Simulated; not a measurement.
## Al: a jump of C

The calculation used DFT PBE, scalar-relativistic, plane waves, PAW. (420 eV cutoff, 3×3×3 k-mesh, Gaussian smearing of 0.10 eV, no spin polarisation)

In a supercell of 27 host sites, interstitial C hops to an equivalent place, moving 2.86 Å between the relaxed ends. Climbing-image nudged elastic band at fixed cell with images 0 (start) to 4 (end), the path measured over all atoms, converged to 0.05 eV/Å; the order of the saddle wasn't checked, and the small cell leaves errors of about a tenth of an eV.

Start:

```yaml
crystal:
  lattice:
    - [-6.06243, -6.06243, 0.00000]
    - [-6.06243, 0.00000, -6.06243]
    - [0.00000, -6.06243, -6.06243]
  atoms:
    - { symbol: Al, position: [0.66675, 0.66674, 0.66676] }
    - { symbol: Al, position: [0.33300, 0.66677, 0.66679] }
    - { symbol: Al, position: [0.00437, 0.66229, 0.66227] }
    - { symbol: Al, position: [0.66676, 0.33304, 0.66677] }
    - { symbol: Al, position: [0.33333, 0.33333, 0.66836] }
    - { symbol: Al, position: [0.99834, 0.33332, 0.66834] }
    - { symbol: Al, position: [0.66224, 0.00441, 0.66224] }
    - { symbol: Al, position: [0.33333, 0.99832, 0.66835] }
    - { symbol: Al, position: [0.00435, 0.00437, 0.66229] }
    - { symbol: Al, position: [0.66678, 0.66677, 0.33299] }
    - { symbol: Al, position: [0.33333, 0.66834, 0.33333] }
    - { symbol: Al, position: [0.99835, 0.66833, 0.33333] }
    - { symbol: Al, position: [0.66835, 0.33333, 0.33333] }
    - { symbol: Al, position: [0.33336, 0.33333, 0.33337] }
    - { symbol: Al, position: [0.99836, 0.33334, 0.33335] }
    - { symbol: Al, position: [0.66835, 0.99832, 0.33333] }
    - { symbol: Al, position: [0.33335, 0.99834, 0.33335] }
    - { symbol: Al, position: [0.99992, 0.99992, 0.33361] }
    - { symbol: Al, position: [0.66228, 0.66229, 0.00436] }
    - { symbol: Al, position: [0.33333, 0.66833, 0.99835] }
    - { symbol: Al, position: [0.00432, 0.66233, 0.00431] }
    - { symbol: Al, position: [0.66834, 0.33332, 0.99835] }
    - { symbol: Al, position: [0.33334, 0.33334, 0.99837] }
    - { symbol: Al, position: [0.99991, 0.33366, 0.99991] }
    - { symbol: Al, position: [0.66229, 0.00437, 0.00434] }
    - { symbol: Al, position: [0.33361, 0.99992, 0.99992] }
    - { symbol: Al, position: [0.99989, 0.99988, 0.99989] }
    - { symbol: C, position: [0.83326, 0.83338, 0.83324] }
```

Atom 28 jumps to (-10.103, -8.083, -8.084) Å.

Give the energy along the band and the structure at its top.

| image | path (Å) | E − E(0) (eV) | C x (Å) | C y (Å) | C z (Å) | force on C (eV/Å) |
| --- | --- | --- | --- | --- | --- | --- |
| 0 | 0.00 | 0.000 | -10.104 | -10.103 | -10.104 | 0.00 |
| 1 | 0.98 | 0.732 | -10.104 | -9.542 | -9.542 | 0.67 |
| 2 | 1.96 | 0.856 | -10.102 | -8.958 | -8.958 | 0.02 |
| 3 | 2.73 | 0.496 | -10.103 | -8.502 | -8.502 | 0.79 |
| 4 | 3.51 | 0.000 | -10.103 | -8.083 | -8.084 | 0.00 |

Barrier 0.86 eV. Image 2:
```yaml
crystal:
  lattice:
    - [-6.06243, -6.06243, 0.00000]
    - [-6.06243, 0.00000, -6.06243]
    - [0.00000, -6.06243, -6.06243]
  atoms:
    - { symbol: Al, position: [0.68738, 0.68739, 0.65029] }
    - { symbol: Al, position: [0.34154, 0.66844, 0.66993] }
    - { symbol: Al, position: [0.04876, 0.61797, 0.68468] }
    - { symbol: Al, position: [0.66844, 0.34155, 0.66993] }
    - { symbol: Al, position: [0.33332, 0.33332, 0.65556] }
    - { symbol: Al, position: [0.00214, 0.33027, 0.65999] }
    - { symbol: Al, position: [0.61796, 0.04876, 0.68468] }
    - { symbol: Al, position: [0.33027, 0.00214, 0.65999] }
    - { symbol: Al, position: [0.98207, 0.98207, 0.68171] }
    - { symbol: Al, position: [0.66802, 0.66802, 0.33462] }
    - { symbol: Al, position: [0.33639, 0.66456, 0.32572] }
    - { symbol: Al, position: [0.00824, 0.65841, 0.32558] }
    - { symbol: Al, position: [0.66455, 0.33639, 0.32572] }
    - { symbol: Al, position: [0.33334, 0.33335, 0.32332] }
    - { symbol: Al, position: [0.99376, 0.31828, 0.34267] }
    - { symbol: Al, position: [0.65840, 0.00825, 0.32558] }
    - { symbol: Al, position: [0.31828, 0.99376, 0.34267] }
    - { symbol: Al, position: [0.97913, 0.97914, 0.35871] }
    - { symbol: Al, position: [0.68470, 0.68470, 0.97893] }
    - { symbol: Al, position: [0.34838, 0.67291, 0.98807] }
    - { symbol: Al, position: [0.00715, 0.65955, 0.00907] }
    - { symbol: Al, position: [0.67290, 0.34838, 0.98807] }
    - { symbol: Al, position: [0.33334, 0.33334, 0.99701] }
    - { symbol: Al, position: [0.99825, 0.32513, 0.01323] }
    - { symbol: Al, position: [0.65954, 0.00715, 0.00907] }
    - { symbol: Al, position: [0.32513, 0.99826, 0.01323] }
    - { symbol: Al, position: [0.99865, 0.99866, 0.00410] }
    - { symbol: C, position: [0.83316, 0.83316, 0.64453] }
```

Cost: 1 run of about 21 core-minutes, on Arm Neoverse V1 (shared hosts).